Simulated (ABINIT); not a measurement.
# TePd (P6_3/mmc) in ABINIT: single point with PBEsol

Aim: the single point of TePd with PBEsol.

All numbers are computed with ABINIT 10.8.3 (patched build); they aren't measurements. Logs are shortened: lines on timing, memory, paths and dates and some standing lists are left out, and cuts for length are marked. The log counts tension as positive stress, the text compression.

### Step 1. Starting point

It takes space group P6_3/mmc (No. 194, hexagonal). Conventional cell: a = 4.152 Å, b = 4.152 Å, c = 5.672 Å, α = 90.00°, β = 90.00°, γ = 120.00°. Te (site symmetry -6m2) is surrounded by 6 Pd at 2.79 Å. Pd (site symmetry -3m) has 6 Te at 2.79 Å and 2 Pd at 2.84 Å as nearest neighbours.

### Step 2. Single point, PBEsol

run.abi reads:

```
pp_dirpath "./"
pseudos "Te.upf, Pd.upf"

acell 3*1.0
rprim
     7.8463318421     0.0000000000     0.0000000000
    -3.9231659210     6.7951227018     0.0000000000
     0.0000000000     0.0000000000    10.7183376063
ntypat 2
znucl 52 46
natom 4
typat 1 1 2 2
xred
     0.6666666667     0.3333333333     0.7500000000
     0.3333333333     0.6666666667     0.2500000000
     0.0000000000     0.0000000000     0.5000000000
     0.0000000000     0.0000000000     0.0000000000

ecut 1006.821291 eV

kptopt 1
ngkpt 5 5 4
nshiftk 1
shiftk 0.0 0.0 0.0

ixc -116133

nband 41
occopt 3
tsmear 0.05 eV

nstep 100
tolvrs 1.0e-10

iomode 3
prtwf 0
prteig 0
prtebands 0
enunit 1
prtvol 2
prtden 1
prtvha 1
prtvclmb 1
prtpot 1
prtelf 1
```

Potentials or basis: PseudoDojo NC SR PBEsol v0.4.1 standard.

Launch:

```console
abinit run.abi > log 2>&1
```

run.abo:

```text
.Version 10.8.3 of ABINIT
 Symmetries : space group P6_3/m m c (#194); Bravais hP (primitive hexag.)
================================================================================
 Values of the parameters that define the memory need of the present run
     intxc =       0    ionmov =       0      iscf =       7    lmnmax =       6
     lnmax =       6     mgfft =      60  mpssoang =       3    mqgrid =    3001
     natom =       4  nloc_mem =       1    nspden =       1   nspinor =       1
    nsppol =       1      nsym =      24    n1xccc =    2501    ntypat =       2
    occopt =       3   xclevel =       2
       mpw =        6167          nfft =      121500          nkpt =          15
================================================================================
================================================================================

--------------------------------------------------------------------------------
------------- Echo of variables that govern the present computation ------------
--------------------------------------------------------------------------------
 -outvars: echo values of preprocessed input variables --------
            acell      1.0000000000E+00  1.0000000000E+00  1.0000000000E+00 Bohr
              amu      1.27600000E+02  1.06420000E+02
             ecut      3.70000000E+01 Hartree
           enunit           1
              ixc     -116133
         kptrlatt        5    0    0      0    5    0      0    0    4
          kptrlen      3.92316592E+01
            natom           4
            nband          41
            ngfft          45      45      60
             nkpt          15
            nstep         100
             nsym          24
           ntypat           2
           occopt           3
        prtebands           0
           prteig           0
           prtelf           1
           prtpot           1
         prtvclmb           1
           prtvha           1
           prtvol           2
            prtwf           0
            rprim      7.8463318421E+00  0.0000000000E+00  0.0000000000E+00
                      -3.9231659210E+00  6.7951227018E+00  0.0000000000E+00
                       0.0000000000E+00  0.0000000000E+00  1.0718337606E+01
          spgroup         194
           tolvrs      1.00000000E-10
           tsmear      1.83746611E-03 Hartree
            typat      1  1  2  2
           xangst      2.0760499986E+00  1.1986080255E+00  4.2539249971E+00
                       1.7639021856E-11  2.3972160511E+00  1.4179749990E+00
                      -3.8414641814E-17 -3.3268055687E-16  2.8359499981E+00
                      -3.8414641814E-17 -3.3268055687E-16  1.5742684923E-16
            xcart      3.9231659211E+00  2.2650409006E+00  8.0387532047E+00
                       3.3332920436E-11  4.5300818012E+00  2.6795844016E+00
                      -7.2593152254E-17 -6.2867513989E-16  5.3591688032E+00
                      -7.2593152254E-17 -6.2867513989E-16  2.9749362991E-16
             xred      6.6666666667E-01  3.3333333333E-01  7.5000000000E-01
                       3.3333333333E-01  6.6666666667E-01  2.5000000000E-01
                      -5.5511151231E-17 -9.2518585385E-17  5.0000000000E-01
                      -5.5511151231E-17 -9.2518585385E-17  2.7755575616E-17
            znucl       52.00000   46.00000

================================================================================

 chkinp: Checking input parameters for consistency.

================================================================================
== DATASET  1 ==================================================================

--- !DatasetInfo
iteration_state: {dtset: 1, }
dimensions: {natom: 4, nkpt: 15, mband: 41, nsppol: 1, nspinor: 1, nspden: 1, mpw: 6167, }
cutoff_energies: {ecut:  37.0, pawecutdg:  -1.0, }
electrons: {nelect:   6.80000000E+01, charge:   0.00000000E+00, occopt:   3.00000000E+00, tsmear:   1.83746611E-03, }
meta: {optdriver: 0, ionmov: 0, optcell: 0, iscf: 7, paral_kgb: 0, }
...

 Real(R)+Recip(G) space primitive vectors, cartesian coordinates (Bohr,Bohr^-1):
 R(1)=  7.8463318  0.0000000  0.0000000  G(1)=  0.1274481  0.0735822  0.0000000
 R(2)= -3.9231659  6.7951227  0.0000000  G(2)=  0.0000000  0.1471644  0.0000000
 R(3)=  0.0000000  0.0000000 10.7183376  G(3)=  0.0000000  0.0000000  0.0932981
 Unit cell volume ucvol=  5.7146733E+02 bohr^3
 Angles (23,13,12)=  9.00000000E+01  9.00000000E+01  1.20000000E+02 degrees

 getcut: wavevector=  0.0000  0.0000  0.0000  ngfft=  45  45  60
         ecut(hartree)=     37.000   => boxcut(ratio)=   2.04436

--- Pseudopotential description ------------------------------------------------
- pspini: atom type   1  psp file is ./Te.upf
12 -116133 2 -1 1294                          pspcod,pspxc,lmax,lloc,mmax
[... 104 lines left out ...]
  2.39E-16 1.81E-16 2.03E-16 1.68E-16 8.56E-17 1.95E-16 2.30E-16 9.55E-17
  1.07E-16 9.93E-17 5.66E-15 4.74E-15 6.38E-15 1.91E-14 2.18E-14 1.17E-14
  1.31E-14 1.11E-14 1.61E-14 3.03E-15 1.74E-14 3.29E-15 6.15E-15 1.58E-14
  1.40E-14 3.18E-14 1.74E-14 5.44E-14 1.56E-14 1.83E-10 1.49E-09 1.44E-07
  6.88E-06
   0.4000  0.0000  0.0000    1  1.65736E-08 kpt; spin; max resid(k); each band:
  3.65E-15 4.85E-15 2.17E-16 4.54E-16 4.55E-16 3.79E-16 6.30E-16 2.58E-17
  3.02E-16 2.18E-16 2.82E-16 1.79E-16 4.66E-17 3.50E-17 1.87E-16 7.97E-17
[... 73 lines left out ...]
  2.24E-10
   0.2000  0.2000  0.5000    1  2.66858E-09 kpt; spin; max resid(k); each band:
  3.79E-15 3.98E-15 4.75E-16 4.69E-16 5.82E-16 5.81E-16 8.63E-17 1.09E-16
  1.47E-16 2.14E-16 1.65E-16 1.63E-16 2.54E-16 2.24E-16 1.64E-16 1.64E-16
  1.32E-16 1.32E-16 5.21E-15 5.20E-15 1.49E-14 1.49E-14 1.84E-14 1.84E-14
  1.45E-14 1.44E-14 7.83E-15 4.74E-15 4.75E-15 4.66E-15 1.58E-14 1.74E-14
  2.14E-14 2.51E-14 1.96E-14 2.33E-14 2.49E-14 3.11E-13 5.43E-13 2.67E-09
  1.49E-09
   0.4000  0.2000  0.5000    1  2.41330E-08 kpt; spin; max resid(k); each band:
  4.14E-15 3.73E-15 4.92E-16 4.88E-16 4.69E-16 4.93E-16 1.11E-16 9.02E-17
  1.81E-16 1.87E-16 1.65E-16 1.12E-16 2.03E-16 2.46E-16 1.41E-16 1.16E-16
  1.04E-16 1.00E-16 5.78E-15 5.87E-15 9.87E-15 9.80E-15 1.44E-14 1.38E-14
  2.01E-14 1.98E-14 7.04E-15 6.29E-15 4.94E-15 5.29E-15 8.31E-15 8.64E-15
  1.74E-14 1.85E-14 2.31E-14 2.68E-14 6.52E-15 1.49E-14 1.97E-11 2.41E-08
  3.37E-09
 reduced coordinates (array xred) for    4 atoms
       0.666666666667      0.333333333333      0.750000000000
       0.333333333333      0.666666666667      0.250000000000
      -0.000000000000     -0.000000000000      0.500000000000
      -0.000000000000     -0.000000000000      0.000000000000
 rms dE/dt=  4.3971E-28; max dE/dt=  1.0771E-27; dE/dt below (all hartree)
    1      -0.000000000000      0.000000000000      0.000000000000
    2       0.000000000000      0.000000000000      0.000000000000
    3       0.000000000000      0.000000000000      0.000000000000
    4       0.000000000000      0.000000000000      0.000000000000

 cartesian coordinates (angstrom) at end:
    1      2.07604999861134     1.19860802554758     4.25392499712802
    2      0.00000000001764     2.39721605109515     1.41797499904267
    3     -0.00000000000000    -0.00000000000000     2.83594999808534
    4     -0.00000000000000    -0.00000000000000     0.00000000000000

 cartesian forces (hartree/bohr) at end:
    1      0.00000000000000     0.00000000000000    -0.00000000000000
    2     -0.00000000000000    -0.00000000000000    -0.00000000000000
    3     -0.00000000000000    -0.00000000000000    -0.00000000000000
    4     -0.00000000000000    -0.00000000000000    -0.00000000000000
 frms,max,avg= 6.4709225E-29 1.3726900E-28   0.000E+00  0.000E+00  0.000E+00 h/b

 cartesian forces (eV/Angstrom) at end:
    1      0.00000000000000     0.00000000000000    -0.00000000000000
    2     -0.00000000000000    -0.00000000000000    -0.00000000000000
    3     -0.00000000000000    -0.00000000000000    -0.00000000000000
    4     -0.00000000000000    -0.00000000000000    -0.00000000000000
 frms,max,avg= 3.3274821E-27 7.0586555E-27   0.000E+00  0.000E+00  0.000E+00 e/A
 length scales=  1.000000000000  1.000000000000  1.000000000000 bohr
              =  0.529177210544  0.529177210544  0.529177210544 angstroms
 Fermi (or HOMO) energy (eV) =   9.05698   Average Vxc (eV)= -11.98661
 Eigenvalues (   eV  ) for nkpt=  15  k points:
 kpt#   1, nband= 41, wtk=  0.01000, kpt=  0.0000  0.0000  0.0000 (reduced coord)
 -75.55110  -75.53871  -41.38993  -41.35389  -41.35389  -41.33818  -41.33818  -41.22733
 -28.46524  -28.46524  -28.46073  -28.46038  -28.45957  -28.45957  -28.45759  -28.45759
 -28.45363  -28.45363   -4.47936   -2.09830    2.48657    3.58208    3.58208    4.53701
   5.36223    5.36223    5.80984    5.80984    6.87308    6.87308    7.94013    7.94013
   8.77271    9.51652   10.82281   10.82281   11.33304   12.31989   14.24779   14.24779
  17.25459
 kpt#   2, nband= 41, wtk=  0.06000, kpt=  0.2000  0.0000  0.0000 (reduced coord)
 -75.55107  -75.53871  -41.38985  -41.35458  -41.35402  -41.33872  -41.33842  -41.22733
 -28.46489  -28.46381  -28.46177  -28.46071  -28.45860  -28.45766  -28.45730  -28.45702
 -28.45550  -28.45385   -4.12523   -2.22322    2.97663    3.69793    3.89283    4.26715
   4.87531    5.19104    5.35755    5.94599    6.71871    6.81067    6.87320    7.52191
   8.50449    9.21215    9.93769   10.77116   12.64842   13.94534   14.74119   14.96617
  15.56906
 kpt#   3, nband= 41, wtk=  0.06000, kpt=  0.4000  0.0000  0.0000 (reduced coord)
 -75.55105  -75.53865  -41.38967  -41.35571  -41.35423  -41.33961  -41.33874  -41.22738
 -28.46430  -28.46343  -28.46317  -28.46021  -28.45692  -28.45659  -28.45655  -28.45620
[... 73 lines left out ...]
  17.76596
 kpt#  14, nband= 41, wtk=  0.06000, kpt=  0.2000  0.2000  0.5000 (reduced coord)
 -75.54485  -75.54485  -41.34732  -41.34732  -41.34658  -41.34658  -41.30891  -41.30891
 -28.46356  -28.46356  -28.46062  -28.46062  -28.45859  -28.45859  -28.45606  -28.45606
 -28.45535  -28.45535   -2.98973   -2.98973    3.10948    3.10948    4.28445    4.28445
   5.16626    5.16626    5.85013    5.85013    6.15422    6.15422    7.12029    7.12029
   7.64455    7.64455   10.01844   10.01844   13.64356   13.64356   15.17013   15.17013
  16.39308
 kpt#  15, nband= 41, wtk=  0.06000, kpt=  0.4000  0.2000  0.5000 (reduced coord)
 -75.54484  -75.54484  -41.34767  -41.34767  -41.34689  -41.34689  -41.30888  -41.30888
 -28.46346  -28.46346  -28.46042  -28.46042  -28.45806  -28.45806  -28.45639  -28.45639
 -28.45501  -28.45501   -2.75642   -2.75642    3.02063    3.02063    4.16228    4.16228
   4.81771    4.81771    5.96936    5.96936    6.20423    6.20423    6.52572    6.52572
   7.41878    7.41878   10.78524   10.78524   13.35605   13.35605   15.47695   15.47695
  16.70836
 Total charge density [el/Bohr^3]
)     Maximum=    1.8651E+00  at reduced coord.    0.9111    0.9556    0.9667
)Next maximum=    1.8651E+00  at reduced coord.    0.0444    0.9556    0.9667
)     Minimum=    9.6331E-05  at reduced coord.    0.3333    0.6667    0.2500
)Next minimum=    9.6331E-05  at reduced coord.    0.6667    0.3333    0.7500
   Integrated=    6.8000E+01

--- !EnergyTerms
iteration_state     : {dtset: 1, }
comment             : Components of total free energy in Hartree
kinetic             :  2.05238925300618E+02
hartree             :  1.13932566639255E+02
xc                  : -8.98549628612319E+01
Ewald energy        : -3.10573159687883E+02
psp_core            :  1.49928409757341E+01
local_psp           : -3.55604241610924E+02
non_local_psp       : -5.72662309659774E+01
internal            : -4.79134262210408E+02
'-kT*entropy'       : -6.05189369904440E-04
total_energy        : -4.79134867399778E+02
total_energy_eV     : -1.30379239407323E+04
band_energy         : -4.48532702965729E+01
...

 Cartesian components of stress tensor (hartree/bohr^3)
  sigma(1 1)=  2.41272234E-05  sigma(3 2)=  0.00000000E+00
  sigma(2 2)=  2.41272232E-05  sigma(3 1)=  0.00000000E+00
  sigma(3 3)=  5.73453469E-05  sigma(2 1)= -1.93227570E-13

-Cartesian components of stress tensor (GPa)         [Pressure= -1.0356E+00 GPa]
- sigma(1 1)=  7.09847419E-01  sigma(3 2)=  0.00000000E+00
- sigma(2 2)=  7.09847415E-01  sigma(3 1)=  0.00000000E+00
- sigma(3 3)=  1.68715835E+00  sigma(2 1)= -5.68495140E-09

== END DATASET(S) ==============================================================
================================================================================

 -outvars: echo values of variables after computation  --------
            acell      1.0000000000E+00  1.0000000000E+00  1.0000000000E+00 Bohr
           etotal     -4.7913486740E+02
            fcart      1.3726899536E-28  7.9252291424E-29 -0.0000000000E+00
                      -1.3726899536E-28 -7.9252291424E-29 -0.0000000000E+00
                      -0.0000000000E+00 -0.0000000000E+00 -0.0000000000E+00
                      -0.0000000000E+00 -0.0000000000E+00 -0.0000000000E+00
            rprim      7.8463318421E+00  0.0000000000E+00  0.0000000000E+00
                      -3.9231659210E+00  6.7951227018E+00  0.0000000000E+00
                       0.0000000000E+00  0.0000000000E+00  1.0718337606E+01
           strten      2.4127223367E-05  2.4127223223E-05  5.7345346856E-05
                       0.0000000000E+00  0.0000000000E+00 -1.9322757048E-13
           xangst      2.0760499986E+00  1.1986080255E+00  4.2539249971E+00
                       1.7639021856E-11  2.3972160511E+00  1.4179749990E+00
                      -3.8414641814E-17 -3.3268055687E-16  2.8359499981E+00
                      -3.8414641814E-17 -3.3268055687E-16  1.5742684923E-16
             xred      6.6666666667E-01  3.3333333333E-01  7.5000000000E-01
                       3.3333333333E-01  6.6666666667E-01  2.5000000000E-01
                      -5.5511151231E-17 -9.2518585385E-17  5.0000000000E-01
                      -5.5511151231E-17 -9.2518585385E-17  2.7755575616E-17
 Calculation completed.
```

Run time: 85 s. Hardware: 1 thread of AMD EPYC 9R45 (Zen 5), shared host; peak memory 0.14 GiB.

What came out:

| Item | Value |
| --- | --- |
| Free energy | -13037.9239 eV |
| Pressure | -1.0 GPa |
| Band gap on the k mesh | none (metal or under the smearing width) |
| Valence electrons inside the program's atomic spheres | Te 11.91; Pd 15.30 |

The run has no spin-orbit coupling, so splittings on Te are missing.
